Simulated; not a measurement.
From the elastic tensor of TiRu to moduli and sound speeds

Computed with an electronic-structure code, DFT PBE, scalar-relativistic, plane waves, PAW. Settings: 420 eV plane-wave cutoff, Γ-centred 20×20×20 mesh, Fermi-Dirac smearing of 0.15 eV. No spin polarisation.

Space group Pm-3m (No. 221), cubic, a = 3.082 Å. Ti is surrounded by 8 Ru at 2.67 Å and 6 Ti at 3.08 Å; Ru is surrounded by 8 Ti at 2.67 Å and 6 Ru at 3.08 Å.

It was relaxed at this level from a cell as deposited in COD. In a metal, frequencies and elastic constants depend on the k mesh and the smearing, soft modes and shear constants most.

Relaxed-ion constants (GPa, on the Cartesian axes of the calculation):
C11 = 405.5, C12 = 117.2, C13 = 117.2, C22 = 405.5, C23 = 117.2, C33 = 405.5, C44 = 85.5, C55 = 85.5, C66 = 85.5 GPa; the others vanish.

Density 8.450 g/cm³; 2 atoms in 29.27 Å³.

With S = C⁻¹: B_V = (C11+C22+C33+2(C12+C13+C23))/9, G_V = (C11+C22+C33−C12−C13−C23+3(C44+C55+C66))/15, 1/B_R = S11+S22+S33+2(S12+S13+S23), 15/G_R = 4(S11+S22+S33−S12−S13−S23)+3(S44+S55+S66); Hill is their mean. Then v_l = √((B+4G/3)/ρ), v_t = √(G/ρ), v_m = [(2/v_t³+1/v_l³)/3]^(−1/3) and Θ = (ħ/k_B)·v_m·(6π²n/V)^(1/3) for n atoms in the volume V; E = 9BG/(3B+G), ν = (3B−2G)/(2(3B+G)) and A^U = 5G_V/G_R + B_V/B_R − 6.

```
Bulk modulus, Voigt / Reuss / Hill          : 213.3 / 213.3 / 213.3 GPa
Shear modulus, Voigt / Reuss / Hill         : 109.0 / 102.1 / 105.6 GPa
Young's modulus                             : 272 GPa
Poisson ratio                               : 0.288
Pugh ratio B/G                              : 2.02 (over 1.75, the rule of thumb for ductile)
Universal anisotropy index                  : 0.33
Longitudinal and transverse sound speeds    : 6473 and 3534 m/s
Debye temperature from the mean sound speed : 480 K
```

The PBE elastic-constant run behind this (2 atoms in its input) took 5.5 min on one thread of AMD EPYC (Zen 3), with a peak memory of 0.9 GiB. Command: `dft run input.yaml --threads 1 --pin off --max-ram 2560MiB --backend cpu --events-out ev --progress --plain --runs-dir out`. The host was shared, and the program was a development build.
